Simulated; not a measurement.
RhPb: strain energy, fitted

RhPb, P6/mmm, a = 5.663 Å, c = 4.443 Å. The structure is a COD entry; whether it is the stable form wasn't checked. The program: PBEsol, PAW, 420 eV, Γ-centred 6×6×8 mesh on 6 atoms, Gaussian smearing 0.10 eV; no spin polarisation. Series: shear of c along a, cell held, atoms relaxed; x is the strain in per cent (engineering shear). y is the free energy over the unstrained cell, V0 = 20.563 Å³/atom. Symmetry makes y even in x.

| x (%) | y (meV/atom) |
| --- | --- |
| 0.0 | 0.00 |
| 2.0 | 1.29 |
| 4.0 | 5.16 |
| 6.0 | 11.64 |
| 8.0 | ? |
| 12.0 | 46.30 |

Task: Fit y = c2 x² + c4 x⁴ to the other rows, turn c2 into a modulus, and predict the missing energy.

Result: Least squares on the rows shown. y = 0.32363 x² − 1.4592×10⁻⁵ x⁴. In eV per unit strain² c2 is 3.236; this is the shear stiffness (E = ½ C V0 γ²): 2 × 3.236 × 160.2 / (20.563) = 50 GPa. At x = 8.0 the fit asked for gives 20.65 meV/atom. The run gave 20.71 meV/atom, so the fit is 0.06 meV/atom too low, a small miss on the scale of the series.

Spin–orbit coupling is left out, which can shift energies with elements as heavy as these.

Wall time of the runs with 6 atoms in the input, where recorded: PBEsol single point, 14 s; PBEsol relaxation (5 runs), 62 s to 2.7 min each. They ran on one thread of Arm Neoverse V1. This isn't a like-for-like benchmark. The hosts were shared with other jobs. The program was a development build.
